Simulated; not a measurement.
The system is CaSi2.

```
CELL_PARAMETERS angstrom
3.85000 0.00000 0.00000
-1.92500 3.33420 0.00000
0.00000 0.00000 5.20000
ATOMIC_POSITIONS crystal
Ca 0.00000 0.00000 0.00000
Si 0.66667 0.33333 0.60000
Si 0.33333 0.66667 0.40000
```

Measurements of this composition are mostly on another form, of space group No. 166.

| Item | Value |
| --- | --- |
| Program | unnamed code |
| Task | relaxation of cell and atoms |
| Functional | revPBE |
| Dispersion | D3(BJ) |
| Potentials or basis | built-in PAW |
| Cutoff | 420 eV (not typed: the program's choice for these potentials) |
| k mesh | 8 × 8 × 5 |
| Occupations | fermi-dirac, width 0.05 eV |
| Spin | no spin polarisation |

At the start: volume 22.25 Å³/atom.

**Question.** How do energy, volume and symmetry change on relaxing?

**Answer.** It ends after 6 steps and the volume is 20.26 Å³/atom (-9.0 %); space group P-3m1 (No. 164, to 0.05 Å).

Step by step:
```
step  energy change (eV)  largest force (eV/Å)  volume (Å³)
   1              0.0000                0.8632        66.75
   2             -0.1558                0.1936        63.76
   3             -0.1743                0.1990        59.03
   4             -0.1880                0.0317        60.92
   5             -0.1882                0.0044        60.77
   6             -0.1879                0.0044        60.77
```

Final structure:
```
Ca Si
1.0
     3.84327    0.00000    0.00000
    -1.92163    3.32837    0.00000
     0.00000    0.00000    4.75034
Ca Si
1 2
Direct
  0.00000 0.00000 0.00000
  0.66667 0.33333 0.58655
  0.33333 0.66667 0.41345
```

Caveat: the plane-wave basis is chosen anew once the cell has moved, so the energies of steps on either side of that aren't comparable; pairwise dispersion overbinds metals, which lowers pressure and volume; the PAW data sets come from PBE, with cores solved anew for the run's functional, which leaves a small shift of forces and pressure.

Run time: the revPBE+D3(BJ) cell relaxation behind this (3 atoms in its input) took 13 s of wall time on 2 threads of Arm Neoverse N1, with a peak memory of 0.41 GiB. Command: `dft run input.yaml --threads 2 --pin off --max-ram 5632MiB --backend cpu --events-out ev --progress --plain --runs-dir out`. The host was shared, so the time is rough. The program was a development build.
